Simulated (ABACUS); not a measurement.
## TiClO in ABACUS: the effect of functional

The system is TiClO.

```xyz
6
Lattice="3.3800 0.0000 0.0000 0.0000 3.7900 0.0000 0.0000 0.0000 8.0300" Properties=species:S:1:pos:R:3 pbc="T T T"
Ti    1.6900    0.0000    7.0503
Ti    0.0000    1.8950    0.9797
Cl    0.0000    0.0000    5.4604
Cl    1.6900    1.8950    2.5696
O     0.0000    0.0000    0.5220
O     1.6900    1.8950    7.5080
```

Alike in all runs:

```yaml
Program: ABACUS 3.10.1
Task: single point
Potentials_or_basis: SG15 ONCV 1.2 PBE
Cutoff: 1361 eV
Density_cutoff: 5442 eV
Basis: DZP LCAO (the cutoffs set its grid)
k_mesh: 8 × 7 × 4
Occupations: fermi-dirac, width 0.05 eV
Spin: no spin polarisation
```

One run gave: pressure 6.3 GPa; largest force 1.76 eV/Å. Which functional did it use?
A. r2SCAN
B. SOGGA
C. RPBE
D. LDA
E. PBEsol

C.

```csv
functional,pressure (GPa),largest force (eV/Å)
LDA,-3.1,2.15
PBEsol,-0.2,2.04
RPBE,6.3,1.76
SOGGA,-0.9,2.08
r2SCAN,1.0,1.94
```

Caveats: the atomic orbitals were generated for these runs and aren't a published set; the potentials were made for another functional, which shifts forces and pressure; the cell's inner coordinates are idealised or old, which leaves forces on the atoms; the basis of atomic orbitals isn't converged, which shifts pressures, moduli and gaps; this functional lacks dispersion, which binds the layers, so the pressure and a relaxed spacing across them are unreliable (some runs).

Runs at the PBE level aren't shown here.

Wall times with 6 atoms in the input: RPBE single point, 10 s; LDA single point, 10 s; SOGGA single point, 11 s; PBEsol single point, 11 s; r2SCAN single point, 31 s. They ran on 4 MPI ranks of AMD EPYC 9R45 (Zen 5). Launch command: `OMP_NUM_THREADS=1 mpirun -np 4 abacus > log`. Each time covers all that its run computed. The hosts were shared with other jobs, which can slow a run.
